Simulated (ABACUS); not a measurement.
**BaF2: equation of state with LDA**

The system is BaF2.

```
CELL_PARAMETERS angstrom
4.45539 0.00000 0.00000
-2.22770 3.85848 0.00000
0.00000 0.00000 6.21667
ATOMIC_POSITIONS crystal
Ba 0.66667 0.33333 0.75000
Ba 0.33333 0.66667 0.25000
F 0.33333 0.66667 0.75000
F 0.66667 0.33333 0.25000
F 0.00000 0.00000 0.00000
F 0.00000 0.00000 0.50000
```

The cell comes from a database or a generator and needn't be the stable form of this composition.

```yaml
Program: ABACUS 3.10.1
Task: equation of state
Functional: LDA
Potentials_or_basis: GBRV ultrasoft 1.5 LDA
Cutoff: 544 eV
Density_cutoff: 4354 eV
Basis: plane waves
k_mesh: 6 × 6 × 4
Occupations: fermi-dirac, width 0.05 eV
Spin: no spin polarisation
Radial_cutoff_of_the_potentials_pseudo_rcut: 10 bohr
SCF_threshold_on_the_density: 1e-08
Max_SCF_steps: 100
Eigensolver: dav
Mixing: broyden
Mixing_share: 0.7
Symmetry_key: 1
Bands: 29
```

```json
{
  "Equilibrium volume": "16.01 Å³/atom (rough: see the caveat)",
  "Bulk modulus at fixed shape and positions": "85 GPa (rough)"
}
```

Energy against volume, from the lowest point:
```
volume (Å³/atom)  energy (meV/atom)
          16.743               0.00
          17.456              20.94
          18.168              51.68
          18.881              89.85
```

All runs of the series together: 5.2 min on 4 threads of Intel(R) Xeon(R) Platinum 8488C (Sapphire Rapids), with other jobs on the host.

Caveat: the minimum lies near or beyond the end of the volumes run; the cell was scaled at fixed shape and fractional positions, which overstates the stiffness of a crystal with free parameters, most of all of layers and chains. The run has no spin-orbit coupling, so splittings on Ba are missing.
